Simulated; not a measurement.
Defect calculation, host InP

These are results of an electronic-structure code, DFT PBE, scalar-relativistic, plane waves, PAW, not measurements. Run with 420 eV cutoff, 2×2×2 k-mesh, shifted by half a step, Gaussian smearing of 0.01 eV, collinear spin in charge 0, +2 alone.

Host crystal, relaxed:

```
In P
1.0
     4.20628    0.00000    0.00000
    -2.10314    3.64274    0.00000
     0.00000    0.00000    6.90505
In P
2 2
Direct
  0.66667 0.33333 0.50017
  0.33333 0.66667 0.00017
  0.66667 0.33333 0.87483
  0.33333 0.66667 0.37483
```

Supercell of 36 atoms, rows in host cell vectors: 1 -1 1; 1 2 1; -2 -1 1. Atoms relax at the host's cell from a start displaced at random by 0.06 Å near the defect, so other minima may exist. The cell is small, so energies carry finite-size errors of tenths of an eV. The host's Kohn–Sham gap is 0.50 eV. Atoms are taken from and returned to the elements' standard states. Charged cells are corrected for image charges with the computed static dielectric tensor (mean 14.2) and aligned with the host's potential at far atoms (alignment terms reach 0.72 eV; the program doubts the alignment in some charges, where it is up to 0.72 eV). No band-filling term is added, and the Fermi level counts from the host's valence band top.

Starting moments were lost in some runs.

The defect is an interstitial at (0.000, 0.000, 0.429) of the host cell.

| charge | E_f at the valence band top (eV) | over the neutral state (eV) | moment (μB) | largest move (Å) | atoms near the site |
| --- | --- | --- | --- | --- | --- |
| +3 | 2.04 | -0.70 | 0.00 | 2.02 | 1 P at 2.61 Å, 2 P at 2.62 Å, 1 In at 3.04 Å, 1 In at 3.05 Å |
| +2 | 1.58 | -1.16 | 0.50 | 1.87 | 3 P at 2.71 Å, 3 In at 3.01 Å |
| +1 | 1.52 | -1.22 | 0.00 | 1.77 | 3 P at 2.80 Å, 1 In at 2.97 Å, 2 In at 2.98 Å |
| 0 | 2.74 | 0.00 | 0.00 | 1.71 | 3 P at 2.83 Å, 3 In at 2.97 Å |

Among the charges computed the stable one is +1 at the valence band top and stays so across the gap. In charge +3, +2, 0 the extra carrier would gain by moving to a band edge of the host, so it isn't bound in the gap. In charge +2, 0 the cell has partly filled bands: a level of the defect may be part filled, the carrier may sit in the host's bands, or levels may cross between the k points, so transitions that involve it are doubtful. Without the alignment that the program doubts, the level (+3/+2) would lie at 0.26 eV, inside the gap, so these runs don't decide whether the defect changes charge there. Other sites of the defect weren't tried. Fractional moments come from partly filled bands of the small cell.

**Question.** Which element is it? Judge by the nearest distance in charge 0 and covalent radii.
A. In
B. Ni
C. B
D. H
E. Ga

**Answer.** A. The nearest neighbour is P at 2.83 Å, and the summed covalent radii with P are 1.91 Å for B, 2.29 Å for Ga, 1.38 Å for H, 2.49 Å for In, 2.31 Å for Ni, so In fits best. Bonds can miss such sums by a tenth of an ångström or more.

This wurtzite form isn't the usual stable structure of the compound.

Time and hardware: 7 of the runs behind this needed 5.6 s to 7.9 min of wall time each (median 67 s), on 1 to 4 threads of Intel Xeon 6975P-C (Granite Rapids) or Intel Xeon Platinum 8175M (Skylake/Cascade Lake), where recorded. Of these: PBE single point (36 atoms), 18 s on 4 threads; PBE relaxation (4 runs, 37 atoms), 67 s to 7.9 min each on 4 threads. Launch command of the longest: `dft run input.yaml --threads 4 --pin off --max-ram 10240MiB --backend cpu --events-out ev --progress --plain --runs-dir out`. Each time covers all that its run computed. Some machines were shared, so the times are rough. The program was a development build.
